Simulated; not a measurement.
A 6-atom cell of GeSe2 from a materials database, 6 atoms and 92 valence electrons in a cell of about 169 Å³, was run 12 times, each time on 4 threads of Arm Neoverse N1 (shared host).

```tsv
run	k mesh	irreducible k	cutoff (eV)	plane waves	bands	SCF iterations	wall time	peak host memory (GiB)
relaxation, PBE	6×6×6	30	420	3441	56	27	41 s	0.64
relaxation, r2SCAN	6×6×6	30	500	4321	56	25	90 s	1
bands, PBE	6×6×6	30	420	3315	51	7	27 s	0.77
single point, r2SCAN	6×6×6	30	500	4321	51	7	30 s	0.97
single point, HSE06	4×4×4	13	420	3315	51	18	5.5 min	2.9
single point, PBE+SOC	6×6×6	30	420	3315	102	9	110 s	2
single point, PBE0	4×4×4	13	420	3315	51	18	5.6 min	2.9
single point, LDA	6×6×6	30	420	3315	51	7	16 s	0.59
relaxation, PBEsol	6×6×6	30	420	3145	56	43	74 s	0.65
single point, DDH-PBE0	4×4×4	13	420	3315	51	14	7.7 min	3.1
relaxation, LDA	6×6×6	30	420	2993	56	42	68 s	0.61
single point, LC-ωPBE	4×4×4	13	420	3315	51	22	3.2 min	3.4
```

The slowest run (single point, DDH-PBE0) took about 29 times as long as the quickest (single point, LDA).

Only the levels marked +SOC include spin-orbit coupling.
